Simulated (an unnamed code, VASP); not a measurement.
**Two plane-wave programs on InP**

File INCAR:

```
PREC = Accurate
ENCUT = 520
EDIFF = 1E-7
ISMEAR = -1
SIGMA = 0.05
LREAL = False
LASPH = True
NELM = 80
ALGO = Normal
ISIF = 2
LWAVE = False
LCHARG = False
GGA = PE
NBANDS = 26
```

KPOINTS

```
regular mesh
0
Gamma
  7 7 4
```

File POSCAR:

```
InP
1.0
    4.1401359134      0.0000000000      0.0000000000
   -2.0700679567      3.5854628761      0.0000000000
    0.0000000000      0.0000000000      6.7940827132
In P
2 2
Direct
    0.3333333333      0.6666666667      0.0001962500
    0.6666666667      0.3333333333      0.5001962500
    0.3333333333      0.6666666667      0.3748047500
    0.6666666667      0.3333333333      0.8748047500
```

The input input.yaml:

```yaml
crystal:
  lattice:
    - [4.1401359134, 0.0, 0.0]
    - [-2.0700679567, 3.5854628761, 0.0]
    - [0.0, 0.0, 6.7940827132]
  atoms:
    - { symbol: In, position: [0.3333333333, 0.6666666667, 0.00019625] }
    - { symbol: In, position: [0.6666666667, 0.3333333333, 0.50019625] }
    - { symbol: P, position: [0.3333333333, 0.6666666667, 0.37480475] }
    - { symbol: P, position: [0.6666666667, 0.3333333333, 0.87480475] }
hamiltonian:
  xc: pbe
  pseudopotentials: { kind: paw }
kpoints:
  mp_grid: { grid: [7, 7, 4] }
scf:
  occupations: { method: fermi_dirac, width: 0.05 }
output:
  forces: true
  stress: true
  eigenvalues: true
```

Change from the starting cell: volume scaled by 0.98.

Alike in both runs: task single point; functional PBE; k mesh 7 × 7 × 4; occupations fermi-dirac, width 0.05 eV; no spin polarisation.

|  | VASP | unnamed code |
| --- | --- | --- |
| version | VASP 6.6.1 | unnamed code |
| potentials or method | VASP PAW PBE potentials, release 64 (In_d, P) | unnamed-code PAW |
| plane-wave cutoff (eV) | 520 | 420 |
| valence electrons in the cell | 36 | 36 |

VASP gave:

```
gap on the k mesh at the Fermi level (eV) : 0.77
least direct gap on the mesh (eV)         : 0.77
pressure (GPa)                            : 3.1
rms of the force components (eV/Å)        : 0.003
```

**Question.** Estimate the unnamed code's values.

**Answer.** gap on the k mesh at the Fermi level (eV): 0.77; least direct gap on the mesh (eV): 0.77; pressure (GPa): 3.2; rms of the force components (eV/Å): 0.003.

Atom by atom the forces differ by 0.000 eV/Å (rms over components). The functional is the same, so the differences come from potentials, cutoffs and numerics.

Caveats: spin-orbit coupling is left out, which moves the levels of the heavy elements; odd divisions of the mesh miss points on the zone boundary, where band edges often lie, so the gap on the mesh can be too wide (unnamed code).

How long it took:

- unnamed code: 10 s of wall time on 1 thread of an Intel Xeon at 2.3 GHz, started by `dft run input.yaml --threads 1 --pin off --max-ram 3584MiB --backend cpu --events-out ev --progress --plain --runs-dir out`.

Each run was timed once on a host shared with other jobs, which can slow it. A run may also have computed things that aren't shown. The unnamed code was a development build.
